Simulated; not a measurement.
Write the native input for the program that does the following.

| Property | Result |
| --- | --- |
| Task | band structure |
| Functional | r2SCAN |
| Potentials or basis | built-in PAW |
| Cutoff | 500 eV (not typed: the program's choice for these potentials) |
| k mesh | 10 × 10 × 8 |
| Occupations | fermi-dirac, width 0.05 eV |
| Spin | no spin polarisation |
| Path | [["G", "M", "K", "G", "A", "L", "H", "A"], ["L", "M"], ["K", "H"]] |
| Points for each segment of the path | 14 |

The system is TiO.

```
Ti O
1.0
     3.03100    0.00000    0.00000
    -1.51550    2.62492    0.00000
     0.00000    0.00000    3.23770
Ti O
1 1
Direct
  0.66667 0.33333 0.00000
  0.00000 0.00000 0.50000
```

These files were run (other wordings do the same):

input.yaml

```yaml
crystal:
  lattice:
    - [3.031, 0.0, 0.0]
    - [-1.5155, 2.6249229989, 0.0]
    - [0.0, 0.0, 3.2377]
  atoms:
    - { symbol: Ti, position: [0.6666666667, 0.3333333333, 0.0] }
    - { symbol: O, position: [0.0, 0.0, 0.5] }
hamiltonian:
  xc: r2scan
  pseudopotentials: { kind: paw }
kpoints:
  mp_grid: { grid: [10, 10, 8] }
  band_path:
    path:
      - [[0.0, 0.0, 0.0], [0.5, 0.0, 0.0], [0.3333333333, 0.3333333333, 0.0], [0.0, 0.0, 0.0], [0.0, 0.0, 0.5], [0.5, 0.0, 0.5], [0.3333333333, 0.3333333333, 0.5], [0.0, 0.0, 0.5]]
      - [[0.5, 0.0, 0.5], [0.5, 0.0, 0.0]]
      - [[0.3333333333, 0.3333333333, 0.0], [0.3333333333, 0.3333333333, 0.5]]
    npoints: 14
scf:
  occupations: { method: fermi_dirac, width: 0.05 }
  n_extra_bands: 6
output:
  forces: true
  stress: true
  eigenvalues: true
  fatbands: true
```

Potentials or basis: built-in PAW.

Run with:

```console
$ dft run input.yaml --threads 2 --pin off --max-ram 5632MiB --backend cpu --events-out ev --progress --plain --runs-dir out
```

It gave:

The pressure is -39.6 GPa, the band gap on the k mesh is 0.17 eV, direct and the band gap along the path is 0.17 eV, direct.

Caveat: the pressure on the cell as given is tens of GPa; the PAW data sets come from PBE, with cores solved anew for the run's functional, which leaves a small shift of forces and pressure.

Wall time 2.8 s on 2 threads of Intel(R) Xeon(R) 6975P-C (Granite Rapids), on a shared host, peak memory 0.44 GiB.
